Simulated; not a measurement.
# TiPbO3 (P4mm): further runs

One crystal, TiPbO3, is run at these levels: PBE; tasks: single point.

Program: an electronic-structure code. These are calculated values, not measurements. Logs are shortened: lines on timing, memory, paths and dates and some standing lists are left out, and cuts for length are marked.

### 1 The crystal as given

The structure is tetragonal, space group P4mm (No. 99). The conventional cell has a = 3.880 Å, b = 3.880 Å, c = 4.286 Å, α = 90.00°, β = 90.00°, γ = 90.00°. Pb (site symmetry 4mm) is surrounded by 8 O at 2.51 to 2.80 Å. Ti (site symmetry 4mm) has 5 O at 1.77 to 1.98 Å as nearest neighbours. O (site symmetry 4mm) has 1 Ti at 1.77 Å as nearest neighbours. Around O (site symmetry 2mm) lie 2 Ti at 1.98 Å.

The cell is a database's computed one.

### 2 Single point, PBE, 12.13 Å³/atom (volume scaled by 0.94)

input.yaml reads:

```yaml
crystal:
  lattice:
    - [3.8003551493, 0.0, 0.0]
    - [0.0, 3.8003551493, 0.0]
    - [0.0, 0.0, 4.1983959761]
  atoms:
    - { symbol: Pb, position: [0.0, 0.0, 0.12358795] }
    - { symbol: Ti, position: [0.5, 0.5, 0.58251444] }
    - { symbol: O, position: [0.5, 0.5, 0.99578232] }
    - { symbol: O, position: [0.5, 0.0, 0.49415765] }
    - { symbol: O, position: [0.0, 0.5, 0.49415765] }
kpoints:
  mp_grid: { grid: [7, 7, 6] }
scf:
  occupations: { method: fermi_dirac, width: 0.05 }
hamiltonian:
  xc: pbe
  pseudopotentials: { kind: all_electron, lapw: { basis_error: 0.001 } }
output:
  forces: true
  stress: true
  eigenvalues: true
```

Potentials or basis: all-electron LAPW, scalar-relativistic.

Run with:

```
dft run input.yaml --threads 4 --pin off --max-ram 12288MiB --backend cpu --events-out ev --progress --plain --runs-dir out
```

Log:

```text
Warning: RAYON_NUM_THREADS=4 ignored (pool sized by the plan → 4); use --threads N
LAPW: plane waves up to 11.626 Å⁻¹, error target 1.0e-3 eV per atom; small_component_spin mean_spin; O in spheres of 0.808 Å, 8 of its electrons in bands, Dirac shells []; Ti in spheres of 0.927 Å, 20 of its electrons in bands, Dirac shells []; Pb in spheres of 1.056 Å, 52 of its electrons in bands, Dirac shells [] (how accurate: hamiltonian.pseudopotentials.lapw.basis_error, Limitations)
Engine: dft, x86_64-unknown-linux-gnu
Pseudopotentials: kind: all_electron
Pseudopotential: Pb, LAPW, valence charge 52, lapw/all_electron/scalar/gaussian/Pb, Koelling and Harmon's equation, gaussian nucleus
Pseudopotential: Ti, LAPW, valence charge 20, lapw/all_electron/scalar/gaussian/Ti, Koelling and Harmon's equation, gaussian nucleus
Pseudopotential: O, LAPW, valence charge 8, lapw/all_electron/scalar/gaussian/O, Koelling and Harmon's equation, gaussian nucleus
Functional definition: PBE
  parameter kappa = 0.804
  parameter beta = 0.06672455060314922
  exchange = pbe_x(kappa = kappa, mu = beta*pi^2/3)
  correlation = pbe_c(beta = beta)
Crystal: 5 atoms, lattice volume = 60.636 Å³
Basis set: ecut = 514.9796597288968 eV, 1587 PW (Γ), exchange–correlation at level 2
Bands: 58, of which v1, the nominal top of the filled ones, is band 48 counted from 1 (47 counted from 0)
Symmetry: 8 space group operations
Space group: P4mm (ITA 99), of the structure as read, at distance tolerance 3.9e-5 Å
k-points: 40 of 294 (time reversal used)
Non-local potential: Pb, projectors of the file, none
Non-local potential: Ti, projectors of the file, none
Non-local potential: O, projectors of the file, none
Initial density: superposition of atomic densities (chi_scale 0.1, normalization cell, long waves kept (reshape's long-wave potential 0.01 eV rms))
Initial wavefunctions: plane waves of lowest kinetic energy (no species holds an atomic orbital)
Functional: x = pbe(κ = 0.804, μ = 0.2195149727645171), c = pbe(β = 0.06672455060314922)
iter 1 solved again at ethr=1.75e-2 eV; its pass at ethr=1.00e-1 eV (dr2=1.68e1 eV) is discarded
SCF iter   1: F=—  HF=-597455.482431 eV  |F-HF|=—  |Δ(HF+E_count)|=         —  Δρ=1.57e-1  dr2=1.68e1  ethr=1.75e-2  ⟨swp⟩=2.0  Hψ=14446  notcnv=0
preconditioner: auto → Resta (q_TF=auto, 2.945 Å⁻¹)  ε∞=3.5  [insulator: Δε(μ)=3.643 eV  Ē_g=19.680 eV  σ=0.050 eV  W_gap=1.00  n_scr=26 (ndim 8)  ℏωp=30.9 eV  f_vac=0.005  D(μ)=0.00/eV (n_scr^D=0)  ε∞_Penn≈3.5]
SCF iter   2: F=—  HF=-597450.839843 eV  |F-HF|=—  |Δ(HF+E_count)|=    4.64e0  Δρ=8.93e-2  dr2=7.39e0  ethr=1.75e-2  ⟨swp⟩=3.0  Hψ=6720  notcnv=0
SCF iter   3: F=—  HF=-597449.377957 eV  |F-HF|=—  |Δ(HF+E_count)|=    1.46e0  Δρ=4.84e-2  dr2=1.75e0  ethr=7.70e-3  ⟨swp⟩=3.0  Hψ=6681  notcnv=0
SCF iter   4: F=—  HF=-597448.998730 eV  |F-HF|=—  |Δ(HF+E_count)|=         —  Δρ=1.93e-2  dr2=3.11e-1  ethr=1.82e-3  ⟨swp⟩=2.0  Hψ=6884  notcnv=0
the basis was enlarged: its passes take 336.9 KiB over the memory plan, 4 of 4 planned eigensolver slots
SCF iter   5: F=—  HF=-597448.965843 eV  |F-HF|=—  |Δ(HF+E_count)|=   3.29e-2  Δρ=9.25e-3  dr2=6.71e-2  ethr=3.24e-4  ⟨swp⟩=2.3  Hψ=7214  notcnv=0
SCF iter   6: F=—  HF=-597448.947037 eV  |F-HF|=—  |Δ(HF+E_count)|=   1.88e-2  Δρ=4.83e-3  dr2=1.73e-2  ethr=6.99e-5  ⟨swp⟩=2.0  Hψ=7197  notcnv=0
iter 7 solved again at ethr=5.97e-7 eV; its pass at ethr=1.81e-5 eV (dr2=5.73e-4 eV) is discarded
SCF iter   7: F=—  HF=-597448.943402 eV  |F-HF|=—  |Δ(HF+E_count)|=   3.64e-3  Δρ=8.49e-4  dr2=5.73e-4  ethr=5.97e-7  ⟨swp⟩=2.0  Hψ=11776  notcnv=0
SCF iter   8: F=—  HF=-597448.943446 eV  |F-HF|=—  |Δ(HF+E_count)|=   4.42e-5  Δρ=5.15e-4  dr2=2.26e-4  ethr=5.97e-7  ⟨swp⟩=2.4  Hψ=6818  notcnv=0
SCF iter   9: F=—  HF=-597448.943409 eV  |F-HF|=—  |Δ(HF+E_count)|=   3.68e-5  Δρ=2.84e-4  dr2=6.37e-5  ethr=2.36e-7  ⟨swp⟩=2.0  Hψ=6800  notcnv=0
SCF iter  10: F=—  HF=-597448.943398 eV  |F-HF|=—  |Δ(HF+E_count)|=   1.15e-5  Δρ=7.75e-5  dr2=4.97e-6  ethr=6.64e-8  ⟨swp⟩=2.0  Hψ=6800  notcnv=0
SCF iter  11: F=-597448.943398 eV  HF=-597448.943398 eV  |F-HF|=4.98e-8  |Δ(HF+E_count)|=   5.87e-8  Δρ=8.17e-6  dr2=5.11e-8  ethr=5.18e-9  ⟨swp⟩=3.0  Hψ=6906  notcnv=0
SCF 1 converged in 11 iterations: F = -597448.943398 eV  dr2 = 5.11e-8
SCF converged after 11 iterations
Free energy (F): -597448.943398 eV
Harris-Foulkes:  -597448.943398 eV  (|F-HF|=4.98e-8)
Internal energy: -597448.943398 eV  (E = F + TS)
E sigma→0 (E₀):  -597448.943398 eV
Fermi energy:    14.504680 eV
--- Per-component energies (eV) ---
  E_band       = -16377.057988
  E_kinetic    = 684585.349808
  E_xc         = -12430.187939
  E_electrostatic = -1269604.105266  (all electrons and nuclei)
  E_smearing   = -0.000000  (= −TS)
  E_closure    = 0.000000  (closes the sum)
  E_atoms      = -597412.374912  (free atoms, spherical and without spin; not in F)
  Σ components = -597448.943398   (vs F -597448.943398, Δ=0.00e0)
  Basis errors (estimates in eV, not in F): energy 5.4e-4 per atom: plane waves 4.9e-4 (3.0e-4 summed), levels above the bands 6.5e-100, relativity 7.2e-8, radial functions 5.3e-5, core shells 3.8e-7; eigenvalues (radial functions only) 8.7e-6; not estimated: angular momenta, meshes, grids; target (lapw.basis_error) 1.0e-3; muffin-tin radii O 0.808 Å, Ti 0.927 Å, Pb 1.056 Å
--- Forces (eV/Å), atoms counted from 1 ---
  atom   1  Pb    -0.00000000     0.00000000    -0.54926396
  atom   2  Ti     0.00000000     0.00000000    -0.37046729
  atom   3  O     -0.00000000     0.00000000     0.88179019
  atom   4  O     -0.00000000     0.00000000     0.01896797
  atom   5  O      0.00000000     0.00000000     0.01896797
  max |Σ_I F_I| component: 5.12e-6 eV/Å
--- Stress (GPa, compression-positive) ---
       15.905298       0.000000       0.000000
        0.000000      15.905298       0.000000
        0.000000       0.000000      15.029930
  P = ⅓ Tr σ = 15.6135 GPa (156.135 kbar)
--- Band table (eV; the first three rows and the last of 40) ---
  k-point 0: bands = ["-625.4087", "-625.4087", "-625.4016", "-517.5199", "-491.2125", "-491.0940", "-491.0940", "-424.7582", "-424.7582", "-424.7367", "-382.0522", "-382.0518", "-382.0469", "-382.0457", "-382.0457", "-124.4670", "-113.4728", "-113.4728", "-113.4675", "-113.4671", "-113.4669", "-113.4667", "-113.4667", "-66.3275", "-66.3275", "-66.3271", "-42.9983", "-19.4549", "-19.2811", "-19.2811", "-4.8991", "-3.7905", "-3.4557", "-1.8908", "-1.8908", "-1.8372", "-1.7728", "-1.6591", "7.3711", "9.4302", "9.4302", "10.0125", "10.9503", "10.9503", "11.4125", "11.4928", "12.1022", "12.1022", "15.4440", "16.8482", "16.8482", "18.2473", "18.5116", "19.9173", "21.7514", "21.7514", "23.3413", "24.3047"]
  k-point 1: bands = ["-625.4087", "-625.4087", "-625.4016", "-517.5199", "-491.2125", "-491.0940", "-491.0940", "-424.7582", "-424.7582", "-424.7367", "-382.0522", "-382.0518", "-382.0469", "-382.0457", "-382.0457", "-124.4670", "-113.4728", "-113.4728", "-113.4675", "-113.4671", "-113.4669", "-113.4667", "-113.4667", "-66.3275", "-66.3275", "-66.3271", "-42.9981", "-19.4626", "-19.2808", "-19.2808", "-4.8219", "-3.7723", "-3.4392", "-1.8964", "-1.8964", "-1.8368", "-1.7703", "-1.6835", "6.9249", "9.4079", "9.4079", "10.3400", "10.9390", "10.9390", "11.3852", "11.4425", "12.1404", "12.1404", "15.4421", "17.0077", "17.0077", "18.2521", "18.8848", "19.0962", "21.4987", "21.4987", "23.6296", "24.9789"]
  k-point 2: bands = ["-625.4087", "-625.4087", "-625.4016", "-517.5199", "-491.2125", "-491.0940", "-491.0940", "-424.7582", "-424.7582", "-424.7367", "-382.0522", "-382.0518", "-382.0469", "-382.0457", "-382.0457", "-124.4670", "-113.4728", "-113.4728", "-113.4675", "-113.4671", "-113.4669", "-113.4667", "-113.4667", "-66.3275", "-66.3275", "-66.3271", "-42.9979", "-19.4780", "-19.2803", "-19.2803", "-4.6589", "-3.7344", "-3.4111", "-1.9077", "-1.9077", "-1.8358", "-1.7656", "-1.7336", "6.3012", "9.3529", "9.3529", "9.9822", "10.9494", "10.9494", "11.3321", "12.1987", "12.1987", "12.3562", "15.4384", "17.3422", "17.3422", "17.3958", "18.2607", "19.8574", "21.0201", "21.0201", "24.2982", "25.8954"]
  k-point 39: bands = ["-625.4087", "-625.4087", "-625.4016", "-517.5199", "-491.2125", "-491.0940", "-491.0940", "-424.7582", "-424.7582", "-424.7367", "-382.0522", "-382.0518", "-382.0469", "-382.0457", "-382.0457", "-124.4670", "-113.4728", "-113.4728", "-113.4675", "-113.4671", "-113.4669", "-113.4667", "-113.4667", "-66.3279", "-66.3279", "-66.3271", "-42.9934", "-19.4751", "-19.3655", "-19.3655", "-3.7193", "-3.6785", "-3.4096", "-1.8190", "-1.8057", "-1.5861", "-1.4567", "-1.4438", "6.2918", "8.0050", "8.1432", "8.5487", "9.2340", "9.5591", "9.9291", "12.5571", "12.5884", "12.8707", "17.0399", "17.0751", "17.4897", "20.1124", "20.2260", "20.4272", "20.6833", "21.0600", "24.8004", "24.8910"]
```

It took 53 s on 4 threads of Intel Xeon at 2.70GHz, shared host; peak memory 0.84 GiB.

Results:

| Property | Result |
| --- | --- |
| Free energy | -597448.9434 eV |
| Pressure | 15.6 GPa |
| Largest force | 0.882 eV/Å |
| Band gap on the k mesh | 1.85 eV, indirect (least direct gap 2.36 eV) |

Caveat: spin-orbit coupling is left out, which as a rule narrows the gap of such compounds by several tenths of an eV; an odd mesh through Γ misses points on the zone boundary, where band edges often lie.

### 3 Single point, PBE, 12.39 Å³/atom (volume scaled by 0.96)

input.yaml, as its differences from that of step 2:

```diff
@@ -2,5 +2,5 @@
   lattice:
-    - [3.8003551493, 0.0, 0.0]
-    - [0.0, 3.8003551493, 0.0]
-    - [0.0, 0.0, 4.1983959761]
+    - [3.8271190955, 0.0, 0.0]
+    - [0.0, 3.8271190955, 0.0]
+    - [0.0, 0.0, 4.2279631191]
   atoms:
```

Potentials or basis: all-electron LAPW, scalar-relativistic.

Run with:

```
dft run input.yaml --threads 4 --pin off --max-ram 12288MiB --backend cpu --events-out ev --progress --plain --runs-dir out
```

Run time: 49 s. Hardware: 4 threads of Intel Xeon at 2.70GHz, shared host; peak memory 0.83 GiB.

It converged, with:

- Free energy: -597449.0508 eV
- Pressure: 11.1 GPa
- Largest force: 0.512 eV/Å
- Band gap on the k mesh: 1.88 eV, indirect (least direct gap 2.38 eV)

Caveat: spin-orbit coupling is left out, which as a rule narrows the gap of such compounds by several tenths of an eV; an odd mesh through Γ misses points on the zone boundary, where band edges often lie.

### 4 Single point, PBE, 12.64 Å³/atom (volume scaled by 0.98)

input.yaml, as its differences from that of step 3:

```diff
@@ -2,5 +2,5 @@
   lattice:
-    - [3.8271190955, 0.0, 0.0]
-    - [0.0, 3.8271190955, 0.0]
-    - [0.0, 0.0, 4.2279631191]
+    - [3.8535138544, 0.0, 0.0]
+    - [0.0, 3.8535138544, 0.0]
+    - [0.0, 0.0, 4.2571224068]
   atoms:
```

Run with:

```
dft run input.yaml --threads 4 --pin off --max-ram 12288MiB --backend cpu --events-out ev --progress --plain --runs-dir out
```

It took 53 s on 4 threads of Intel Xeon at 2.70GHz, shared host; peak memory 0.84 GiB.

The run converged. Its results:

- Free energy: -597449.1239 eV
- Pressure: 7.1 GPa
- Largest force: 0.237 eV/Å
- Band gap on the k mesh: 1.90 eV, indirect (least direct gap 2.40 eV)

Caveat: spin-orbit coupling is left out, which as a rule narrows the gap of such compounds by several tenths of an eV; an odd mesh through Γ misses points on the zone boundary, where band edges often lie.

### 5 Single point, PBE, 12.90 Å³/atom

input.yaml, as its differences from that of step 4:

```diff
@@ -2,5 +2,5 @@
   lattice:
-    - [3.8535138544, 0.0, 0.0]
-    - [0.0, 3.8535138544, 0.0]
-    - [0.0, 0.0, 4.2571224068]
+    - [3.8795519, 0.0, 0.0]
+    - [0.0, 3.8795519, 0.0]
+    - [0.0, 0.0, 4.28588762]
   atoms:
```

Run with:

```
dft run input.yaml --threads 4 --pin off --max-ram 12288MiB --backend cpu --events-out ev --progress --plain --runs-dir out
```

It took 59 s on 4 threads of Intel Xeon at 2.70GHz, shared host; peak memory 0.83 GiB.

Results (log left out):

```yaml
Free_energy: -597449.1662 eV
Pressure: 3.5 GPa
Largest_force: 0.170 eV/Å
Band_gap_on_the_k_mesh: 1.92 eV, indirect (least direct gap 2.41 eV)
```

Caveat: spin-orbit coupling is left out, which as a rule narrows the gap of such compounds by several tenths of an eV; an odd mesh through Γ misses points on the zone boundary, where band edges often lie.

### 6 Single point, PBE, 13.16 Å³/atom (volume scaled by 1.02)

input.yaml, as its differences from that of step 5:

```diff
@@ -2,5 +2,5 @@
   lattice:
-    - [3.8795519, 0.0, 0.0]
-    - [0.0, 3.8795519, 0.0]
-    - [0.0, 0.0, 4.28588762]
+    - [3.9052450455, 0.0, 0.0]
+    - [0.0, 3.9052450455, 0.0]
+    - [0.0, 0.0, 4.3142718089]
   atoms:
```

Potentials or basis: all-electron LAPW, scalar-relativistic.

Run with:

```
dft run input.yaml --threads 4 --pin off --max-ram 12288MiB --backend cpu --events-out ev --progress --plain --runs-dir out
```

Run time: 52 s. Hardware: 4 threads of Intel Xeon at 2.70GHz, shared host; peak memory 0.84 GiB.

Results (log left out):

```
Free energy            : -597449.1808 eV
Pressure               : 0.2 GPa
Largest force          : 0.455 eV/Å
Band gap on the k mesh : 1.93 eV, indirect (least direct gap 2.41 eV)
```

Caveat: spin-orbit coupling is left out, which as a rule narrows the gap of such compounds by several tenths of an eV; an odd mesh through Γ misses points on the zone boundary, where band edges often lie.

### 7 Single point, PBE, 13.42 Å³/atom (volume scaled by 1.04)

input.yaml, as its differences from that of step 6:

```diff
@@ -2,5 +2,5 @@
   lattice:
-    - [3.9052450455, 0.0, 0.0]
-    - [0.0, 3.9052450455, 0.0]
-    - [0.0, 0.0, 4.3142718089]
+    - [3.9306044901, 0.0, 0.0]
+    - [0.0, 3.9306044901, 0.0]
+    - [0.0, 0.0, 4.3422873459]
   atoms:
```

Run with:

```
dft run input.yaml --threads 4 --pin off --max-ram 12288MiB --backend cpu --events-out ev --progress --plain --runs-dir out
```

Run time: 52 s. Hardware: 4 threads of Intel Xeon at 2.70GHz, shared host; peak memory 0.84 GiB.

Results (log left out):

```yaml
Free_energy: -597449.1705 eV
Pressure: -2.7 GPa
Largest_force: 0.735 eV/Å
Band_gap_on_the_k_mesh: 1.94 eV, indirect (least direct gap 2.42 eV)
```

Caveat: spin-orbit coupling is left out, which as a rule narrows the gap of such compounds by several tenths of an eV; an odd mesh through Γ misses points on the zone boundary, where band edges often lie.

### 8 Single point, PBE, 13.68 Å³/atom (volume scaled by 1.06)

input.yaml, as its differences from that of step 7:

```diff
@@ -2,5 +2,5 @@
   lattice:
-    - [3.9306044901, 0.0, 0.0]
-    - [0.0, 3.9306044901, 0.0]
-    - [0.0, 0.0, 4.3422873459]
+    - [3.9556408625, 0.0, 0.0]
+    - [0.0, 3.9556408625, 0.0]
+    - [0.0, 0.0, 4.3699459728]
   atoms:
```

Run with:

```
dft run input.yaml --threads 4 --pin off --max-ram 12288MiB --backend cpu --events-out ev --progress --plain --runs-dir out
```

It took 53 s on 4 threads of Intel Xeon at 2.70GHz, shared host; peak memory 0.85 GiB.

It converged, with:

```yaml
Free_energy: -597449.1376 eV
Pressure: -5.4 GPa
Largest_force: 0.997 eV/Å
Band_gap_on_the_k_mesh: 1.95 eV, indirect (least direct gap 2.42 eV)
```

Caveat: spin-orbit coupling is left out, which as a rule narrows the gap of such compounds by several tenths of an eV; an odd mesh through Γ misses points on the zone boundary, where band edges often lie.

### 9 For comparison

An earlier run on the cell as given: functional PBE; potentials or basis all-electron LAPW, scalar-relativistic; cutoff 494 eV (chosen from the basis error); basis error allowed 0.001 eV/atom; k mesh 7 × 7 × 6; occupations fermi-dirac, width 0.05 eV; no spin polarisation.

- Pressure: 3.5 GPa
- Largest force: 0.170 eV/Å
- Band gap on the k mesh: 1.92 eV, indirect (least direct gap 2.41 eV)
- Loewdin charges: Pb +0.92; Ti +1.31; O -0.65, -0.72 e
